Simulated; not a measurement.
Wanted: the native input for a run.

| Item | Value |
| --- | --- |
| Task | single point |
| Functional | PBEsol |
| Potentials or basis | built-in PAW |
| Cutoff | 420 eV (not typed: the program's choice for these potentials) |
| k mesh | 9 × 9 × 9 |
| Occupations | fermi-dirac, width 0.05 eV |
| Spin | collinear spin, ferrimagnetic start |
| Starting moments | [1.0, -0.3, 0.6, 0.0, 0.0] μB |

Crystal: YbCu2Si2.

```xyz
5
Lattice="-2.0183 2.0183 4.9016 2.0183 -2.0183 4.9016 2.0183 2.0183 -4.9016" Properties=species:S:1:pos:R:3 pbc="T T T"
Yb    0.0000    0.0000    0.0000
Cu    2.0183    0.0000    2.4508
Cu    0.0000    2.0183    2.4508
Si    0.0000    0.0000    3.7327
Si    0.0000    0.0000    6.0705
```

The cell comes from a database or a generator and needn't be the stable form of this composition.

The input as run:

input.yaml

```yaml
crystal:
  lattice:
    - [-2.018301, 2.018301, 4.901601]
    - [2.018301, -2.018301, 4.901601]
    - [2.018301, 2.018301, -4.901601]
  atoms:
    - { symbol: Yb, position: [0.0, 0.0, 0.0], spin: 1.0 }
    - { symbol: Cu, position: [0.25, 0.75, 0.5], spin: -0.3 }
    - { symbol: Cu, position: [0.75, 0.25, 0.5], spin: 0.6 }
    - { symbol: Si, position: [0.38076, 0.38076, 0.0] }
    - { symbol: Si, position: [0.61924, 0.61924, 0.0] }
hamiltonian:
  xc: pbesol
  pseudopotentials: { kind: paw }
magnetization:
  spin_polarized: true
kpoints:
  mp_grid: { grid: [9, 9, 9] }
scf:
  occupations: { method: fermi_dirac, width: 0.05 }
output:
  forces: true
  stress: true
  eigenvalues: true
```

Potentials or basis: built-in PAW.

The run is started by

```console
$ dft run input.yaml --threads 2 --pin off --max-ram 5632MiB --backend cpu --events-out ev --progress --plain --runs-dir out
```

Results of the run:

```
Pressure               : -5.0 GPa
Largest force          : 0.149 eV/Å
Band gap on the k mesh : none (metal or under the smearing width)
Net moment             : 0.00 μB per cell
Absolute moment        : 0.00 μB per cell
```

Caveat: spin-orbit coupling is left out, which moves the levels of the heavy elements; without U or exact exchange the f levels are misplaced, which can close gaps and shift moments and volumes; the PAW data sets come from PBE, with cores solved anew for the run's functional, which leaves a small shift of forces and pressure; the starting moments weren't kept.

Run time: 77 s on 2 threads of Intel(R) Xeon(R) 6975P-C (Granite Rapids) (shared host), peak memory 0.87 GiB.
